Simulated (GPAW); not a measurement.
# TePd (P6_3/mmc) in GPAW: equation of state

How stiff is TePd in PBEsol, and what volume does it want? The cell is scaled to several volumes.

Program: GPAW 26.7.0. These are calculated values, not measurements. Logs are shortened: lines on timing, memory, paths and dates and some standing lists are left out, and cuts for length are marked. The log counts tension as positive stress, the text compression.

## (1) The structure

The structure is hexagonal, space group P6_3/mmc (No. 194). Conventional cell: a = 4.152 Å, b = 4.152 Å, c = 5.672 Å, α = 90.00°, β = 90.00°, γ = 120.00°. Around Te (site symmetry -6m2) lie 6 Pd at 2.79 Å. Around Pd (site symmetry -3m) lie 6 Te at 2.79 Å and 2 Pd at 2.84 Å.

## (2) Equation of state, PBEsol

run.py reads:

```python
from ase import Atoms
from ase.eos import EquationOfState
from ase.io import Trajectory
from ase.units import GPa
from ase.parallel import parprint
from gpaw import GPAW, PW, setup_paths

setup_paths.insert(0, '.')

atoms = Atoms(['Te', 'Te', 'Pd', 'Pd'],
              cell=[[4.1521, 0.0, 0.0],
                    [-2.07605, 3.5958240791, 0.0],
                    [0.0, 0.0, 5.6719]],
              scaled_positions=[[0.6666666667, 0.3333333333, 0.75],
                                [0.3333333333, 0.6666666667, 0.25],
                                [0.0, 0.0, 0.5],
                                [0.0, 0.0, 0.0]],
              pbc=True)

traj = Trajectory('eos.traj', 'w')
volumes, energies = [], []
for x in [0.94, 0.96, 0.98, 1.0, 1.02, 1.04, 1.06]:
    a = atoms.copy()
    a.set_cell(atoms.cell * x**(1 / 3), scale_atoms=True)
    calc = GPAW(mode=PW(600),
                xc='PBEsol',
                kpts={'size': (7, 7, 5), 'gamma': True},
                occupations={'name': 'fermi-dirac', 'width': 0.05},
                nbands=39,
                convergence={'density': 1e-05, 'energy': 1e-05},
                maxiter=150,
                txt=f'eos-{x:.2f}.txt')
    a.calc = calc
    energies.append(a.get_potential_energy(force_consistent=True))
    volumes.append(a.get_volume())
    p = -a.get_stress()[:3].mean() / GPa
    calc.write(f'eos-{x:.2f}.gpw')
    traj.write(a)
    parprint(f'{x:.2f} {volumes[-1]:10.4f} A^3 {energies[-1]:14.6f} eV {p:9.3f} GPa', flush=True)

v0, e0, B = EquationOfState(volumes, energies, eos='birchmurnaghan').fit()
parprint(f'V0 = {v0:.4f} A^3, E0 = {e0:.6f} eV, B0 = {B / GPa:.2f} GPa')
```

Potentials or basis: PAW data sets generated in the run's folder for this functional, pw.

Started as:

```bash
$ gpaw-setup -f PBEsol Pd Te
$ OMP_NUM_THREADS=1 mpirun -n 4 gpaw python run.py
```

Standard output:

```text
__  _  _
 | _ |_)|_||  |
 |__||  | ||/\| - 26.7.0

Input parameters:
  mode=PW(ecut=600.0),
  convergence={'density': 1e-05, 'energy': 1e-05},
  kpts=MonkhorstPack(size=(7, 7, 5), gamma=True),
  maxiter=150,
  nbands=39,
  occupations=Occupations(name='fermi-dirac', width=0.05),
  xc=XC(name='PBEsol')

Diagonalizing LCAO Hamiltonian
Converting LCAO to pw mode

             Te

       PdTe

       Pd

Atoms  # Å, Bohr magnetons
|   | symbol |         x |        y |        z |    initial magnetic moments |
|---|--------|-----------|----------|----------|-----------------------------|
| 0 |     Te |  2.033670 | 1.174140 | 4.167086 | ( 0.0000,  0.0000,  0.0000) |
| 1 |     Te | -0.000000 | 2.348280 | 1.389029 | ( 0.0000,  0.0000,  0.0000) |
| 2 |     Pd |  0.000000 | 0.000000 | 2.778057 | ( 0.0000,  0.0000,  0.0000) |
| 3 |     Pd |  0.000000 | 0.000000 | 0.000000 | ( 0.0000,  0.0000,  0.0000) |

Unit cell  # Å
| periodic |         x |        y |        z |  lengths |     angles |
|----------|-----------|----------|----------|----------|------------|
|      yes |  4.067339 | 0.000000 | 0.000000 | 4.067339 |  90.000000 |
|      yes | -2.033670 | 3.522419 | 0.000000 | 4.067339 |  90.000000 |
|      yes |  0.000000 | 0.000000 | 5.556114 | 5.556114 | 120.000000 |

Number of symmetries: 12
Symmetry operations  # r_c * U_cc + t_c -> r_c
|    | kind |            matrix            |
|----|------|------------------------------|
|  0 |  σ   |  1, 1, 0,  0,-1, 0,  0, 0, 1 |
|  1 |  S6  |  1, 1, 0, -1, 0, 0,  0, 0,-1 |
|  2 |  E   |  1, 0, 0,  0, 1, 0,  0, 0, 1 |
|  3 |  C2  |  1, 0, 0, -1,-1, 0,  0, 0,-1 |
|  4 |  C2  |  0, 1, 0,  1, 0, 0,  0, 0,-1 |
|  5 |  C3  |  0, 1, 0, -1,-1, 0,  0, 0, 1 |
|  6 |  S6  |  0,-1, 0,  1, 1, 0,  0, 0,-1 |
|  7 |  σ   |  0,-1, 0, -1, 0, 0,  0, 0, 1 |
|  8 |  σ   | -1, 0, 0,  1, 1, 0,  0, 0, 1 |
|  9 |  i   | -1, 0, 0,  0,-1, 0,  0, 0,-1 |
| 10 |  C3  | -1,-1, 0,  1, 0, 0,  0, 0, 1 |
| 11 |  C2  | -1,-1, 0,  0, 1, 0,  0, 0,-1 |

BZ-sampling:
  Number of BZ points: 245
  Number of IBZ points: 32

  Monkhorst-Pack size: [7, 7, 5]
  Monkhorst-Pack shift: [0, 0, 0]

K-points  # in reciprocal-cell coordinates
|     |                                coordinates |     weight |
|-----|--------------------------------------------|------------|
|   0 | (  0.00000000,   0.00000000,   0.00000000) | 0.00408163 |
|   1 | (  0.00000000,   0.00000000,   0.20000000) | 0.00816327 |
|   2 | (  0.00000000,   0.00000000,   0.40000000) | 0.00816327 |
|   3 | (  0.14285714,   0.00000000,  -0.40000000) | 0.02448980 |
|   4 | (  0.14285714,   0.00000000,  -0.20000000) | 0.02448980 |
|   5 | (  0.14285714,   0.00000000,   0.00000000) | 0.02448980 |
|   6 | (  0.14285714,   0.00000000,   0.20000000) | 0.02448980 |
|   7 | (  0.14285714,   0.00000000,   0.40000000) | 0.02448980 |
|   8 | (  0.28571429,  -0.14285714,   0.00000000) | 0.02448980 |
|   9 | (  0.28571429,  -0.14285714,   0.20000000) | 0.04897959 |
| ... |                                            |            |
|  31 | (  0.42857143,   0.42857143,   0.40000000) | 0.04897959 |

Plane wave coefficients: 2673
Cutoff: 600.0 eV

Spin-components: 1 (collinear spins)
Bands:           39
Projectors:      22
Spin-degeneracy: 2
Datatype:        complex128

Parallelization:
  kpt:    4
  domain: 1
  band:   1

Density:
  Valence electrons: 44.0
  Components: 1
  Grid points: [24 24 32]
  Charge: 0.0  # |e|

Potential:
  Grid points: [24 24 32]

species:
  Te:
    name:    Tellurium
    Z:       52.0
    valence: 6
    core:    46
    charge:  0.0  # [|e|]
    compensation charges:
      type: gauss
      rc: 0.36  # [Å]
      lmax: 2
    cutoffs:
      filter: 2.09  # [Å]
      core: 3.17  # [Å]
    projectors
    | kind |    occ | energy [eV] | rcut [Å] |
    |------|--------|-------------|----------|
    |   5s |  2.000 |     -15.132 |    1.180 |
    |   5p |  4.000 |      -5.970 |    1.196 |
    |    s |        |      12.080 |    1.180 |
    |    p |        |      21.241 |    1.196 |
    |    d |        |       0.000 |    1.238 |

    Using partial waves for Te as LCAO basis

  Pd:
    name:    Palladium
    Z:       46.0
    valence: 16
    core:    30
    charge:  0.0  # [|e|]
    compensation charges:
      type: gauss
      rc: 0.38  # [Å]
      lmax: 2
    cutoffs:
      filter: 2.38  # [Å]
      core: 2.28  # [Å]
    projectors
    | kind |    occ | energy [eV] | rcut [Å] |
    |------|--------|-------------|----------|
    |   5s |  0.000 |      -3.290 |    1.228 |
    |   4p |  6.000 |     -51.151 |    1.360 |
    |   5p |  0.000 |      -0.235 |    1.360 |
    |   4d | 10.000 |      -4.049 |    1.228 |
    |    s |        |      23.922 |    1.228 |
    |    d |        |      23.162 |    1.228 |

    Using partial waves for Pd as LCAO basis

Reference energy: -643745.017528  # eV

eigensolver:
  PPCG
  Converge bands: occupied
  niter=2

density mixing:
  MSR1-Mixer
  Pratt-step length: 0.05
  Maximum mixing coefficient: 0.75
  Old densities: 10
  SVD Regularization: 0.005
  Good broyden scale: 1.0
  Trust region scale: 1.0
  Backstep threshold: 4.0
  History deletion threshold: 6.0
  Fourier metric: weight=20.0, sigma=0.015

occupation numbers:
  Fermi-Dirac:
    width: 0.0500  # eV

poisson solver:
  ecut: 4800.0  # eV

xc functional:
  name: PBEsol with 2 nearest neighbor stencil

convergence criteria:
- Maximum integral of absolute [dens]ity change: 1e-05 electrons / valence electron
- Maximum [total energy] change in last 3 cyles: 1e-05 eV / valence electron
- Maximum integral of absolute [eigenst]ate change: 4e-08 eV^2 / valence electron
maximum number of iterations: 150

SCF iterations
|iter     | |      energy | eigst |  dens |
|---------|-|-------------|-------|-------|
|iter:   1| |  -20.989245 | +0.74 |       |
|iter:   2| |  -20.081593 | -1.02 | -0.98 |
|iter:   3| |  -18.495980 | -0.54 | -1.04 |
|iter:   4| |  -17.852014 | -1.56 | -1.43 |
|iter:   5| |  -17.838500 | -3.12 | -2.06 |
|iter:   6| |  -17.836049 | -3.62 | -2.47 |
|iter:   7| |  -17.833958 | -4.20 | -2.67 |
|iter:   8| |  -17.833910 | -5.53 | -3.31 |
|iter:   9| |  -17.833906c| -6.37 | -3.79 |
|iter:  10| |  -17.833909c| -7.16 | -4.23 |
|iter:  11| |  -17.833909c| -7.63c| -5.26c|

Converged in 11 steps
Energy contributions relative to reference atoms: (reference = -643745.017528)

Energy contributions:
  Kinetic:          22.179304
  Coulomb:         -26.375744
  Zero:             -0.261631
  External:          0.000000
  Xc:              -13.367102
  Entropy:          -0.017470
  Spinorbit:         0.000000
  ----------------------------
  Free energy:     -17.842644
  Extrapolated:    -17.833909

dipole moment: (-12.058044, -20.885145, -16.471750)  # |e|*Ang

Fermi level: 9.831
Eigenvalues  # (at kpt = [0.000, 0.000, 0.000])
| band index |      eig [eV] | occ [0-2] |
|------------|---------------|-----------|
|          0 |       -40.948 |     2.000 |
|        ... |               |           |
|         13 |         5.694 |     2.000 |
|         14 |         6.221 |     2.000 |
|         15 |         6.221 |     2.000 |
|         16 |         7.386 |     2.000 |
|         17 |         7.386 |     2.000 |
|         18 |         8.591 |     2.000 |
[... 8 lines left out ...]
|         27 |        14.925 |     0.000 |
|         28 |        18.094 |     0.000 |
|        ... |               |           |
|         38 |        21.908 |     0.000 |

No gap
No difference between direct/indirect transitions

Stress tensor  # eV/Ang^3
|         x |         y |         z |
|-----------|-----------|-----------|
| -0.045434 |  0.000000 |  0.000000 |
|  0.000000 | -0.045434 | -0.000000 |
|  0.000000 | -0.000000 | -0.039174 |

# Writing to eos-0.94.gpw (mode='')
```

Run time: 2.6 min. Hardware: 4 MPI ranks of Arm Neoverse V1, shared host; peak memory 0.3 GiB.

What came out:

| Property | Result |
| --- | --- |
| Equilibrium volume | 20.97 Å³/atom |
| Bulk modulus at fixed shape and positions | 116 GPa |
| Pressure derivative of the bulk modulus | 5.1 |

Energy against volume, from the lowest point:
```tsv
volume (Å³/atom)	energy (meV/atom)
19.900	21.33
20.324	7.00
20.747	0.17
21.171	0.00
21.594	5.68
22.018	16.53
22.441	31.96
```

Caveat: the cell was scaled at fixed shape and fractional positions, which overstates the stiffness of a crystal with free parameters, most of all of layers and chains. Spin-orbit coupling is left out, which matters for the levels of Te.
